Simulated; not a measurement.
TaAlO4 (Cmmm)

These are results of an electronic-structure code, DFT PBE, scalar-relativistic, plane waves, PAW, not measurements.

Plane waves to 420 eV, a k mesh through Γ of 6×6×10 on the computed 6-atom cell and Gaussian smearing (0.02 eV); no spin polarisation.

The structure is relaxed at this level of theory with its symmetry kept. Whether it is the stable form of this composition wasn't checked.

```cif
data_structure
_symmetry_space_group_name_H-M 'Cmmm'
_symmetry_Int_Tables_number 65
_cell_length_a 6.4365
_cell_length_b 6.5908
_cell_length_c 3.0021
_cell_angle_alpha 90.000
_cell_angle_beta 90.000
_cell_angle_gamma 90.000
_cell_volume 127.35
loop_
_atom_site_label
_atom_site_type_symbol
_atom_site_symmetry_multiplicity
_atom_site_Wyckoff_symbol
_atom_site_fract_x
_atom_site_fract_y
_atom_site_fract_z
_atom_site_occupancy
Ta1 Ta 2 a 0.00000 0.00000 0.00000 1
Al1 Al 2 c 0.50000 0.00000 0.50000 1
O1 O 4 g 0.69168 0.00000 0.00000 1
O2 O 4 j 0.50000 0.70012 0.50000 1
```

| Item | Value |
| --- | --- |
| Space group | Cmmm (No. 65) |
| Volume per atom | 10.61 Å³ |
| Formation energy from the elements' standard states (uncorrected) | -2.858 eV/atom |
| Kohn–Sham band gap | 1.93 eV |
| Löwdin character of the top 1 eV of the valence band | O 2p 96 % |
| Löwdin character of the lowest 1 eV of the conduction band | Ta 5d 73 %, O 2p 19 % |
| Bader charges (e) | Ta (1 in the cell) 2.93, Al (1 in the cell) 2.55, O (2 in the cell) -1.45, O (2 in the cell) -1.30 |

Spin-orbit coupling is left out, which matters for the bands of heavy elements.

Cost: 4 timed runs behind this needed 1.9 to 86 s of wall time each, on one thread of Arm Neoverse V1 (where recorded). Among them: PBE single point, 86 s. Launch command of the longest: `dft run input.yaml --threads 1 --pin off --max-ram 2560MiB --backend cpu --events-out ev --progress --plain --runs-dir out`. Some hosts were shared, so the times are rough. The program was a development build.
